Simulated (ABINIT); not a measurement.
Crystal: PdRh.

```xyz
2
Lattice="1.3792 0.7963 4.4952 -1.3792 0.7963 4.4952 0.0000 -1.5926 4.4952" Properties=species:S:1:pos:R:3 pbc="T T T"
Pd    0.0000    0.0000    0.0000
Rh    0.0000    0.0000    6.7429
```

The cell comes from a database or a generator and needn't be the stable form of this composition.

```yaml
Program: ABINIT 10.8.3 (patched build)
Task: relaxation of cell and atoms
Functional: LDA
Potentials_or_basis: JTH PAW LDA v2.0
Cutoff: 599 eV
k_mesh: 9 × 9 × 9
Occupations: fermi-dirac, width 0.05 eV
Spin: no spin polarisation
```

At the start: pressure -17.4 GPa; volume 14.81 Å³/atom.

Task: Where does the relaxation end?

Result: Over 6 steps the energy falls by 67.2 meV/atom and the volume is 13.68 Å³/atom (-7.7 %); space group R-3m (No. 166, to 0.05 Å).

Step by step:
| step | energy change (eV) | largest force (eV/Å) | pressure (GPa) | volume (Å³) |
| --- | --- | --- | --- | --- |
| 1 | 0.0000 | 0.0000 | -17.42 | 29.62 |
| 2 | -0.1191 | 0.0000 | -6.56 | 28.07 |
| 3 | -0.1340 | 0.0000 | 1.18 | 27.23 |
| 4 | -0.1344 | 0.0000 | -0.03 | 27.36 |
| 5 | -0.1345 | 0.0000 | -0.01 | 27.35 |
| 6 | -0.1345 | 0.0000 | 0.00 | 27.35 |

Final structure:
```yaml
crystal:
  lattice:
    - [1.34489, 0.77647, 4.36536]
    - [-1.34489, 0.77647, 4.36536]
    - [0.00000, -1.55295, 4.36536]
  atoms:
    - { symbol: Pd, position: [0.00000, 0.00000, 0.00000] }
    - { symbol: Rh, position: [0.50000, 0.50000, 0.50000] }
```

The LDA cell relaxation behind this (2 atoms in its input) took 28 min of wall time on one thread of Arm Neoverse V1. Launch command: `abinit run.abi > log 2>&1`. The host was shared with other jobs.
